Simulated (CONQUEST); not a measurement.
Au:

```
Au
1.0
     2.87792    0.00000    0.00000
     0.00000    2.87792    0.00000
     0.00000    0.00000    4.07000
Au
2
Direct
  0.00000 0.00000 0.00000
  0.50000 0.50000 0.50000
```

Program: CONQUEST 1.3. Alike in all runs: task single point; level PBE; no spin polarisation; cell as given; k mesh 9 × 9 × 7; smearing fermi-dirac 0.05 eV.

Task: Order these runs on this cell by their pressure, lowest first.
A. potentials or basis PseudoDojo NC PBE, SZ, grid cutoff 120 Ha
B. potentials or basis PseudoDojo NC PBE, DZP, grid cutoff 120 Ha
C. potentials or basis PseudoDojo NC PBE, SZP, grid cutoff 120 Ha
D. potentials or basis PseudoDojo NC PBE, DZ, grid cutoff 120 Ha

Result: D (9.0 GPa), B (11.5 GPa), C (14.9 GPa), A (35.7 GPa).

Caveats: the basis of atomic orbitals isn't converged, which shifts pressures, moduli and gaps; the run breaks the cell's symmetry a little; the atomic basis is small (some runs); the box holds several primitive cells, so bands are folded and the points are those of the box's own zone (some runs); the pressure on the cell as given is tens of GPa (some runs).

Timing: 4 timed runs behind this (PBE single point) needed 9.8 to 30 s of wall time each, on one thread of AMD EPYC 9R45 (Zen 5). Launch command: `Conquest`. The hosts were shared with other jobs, which can slow a run.
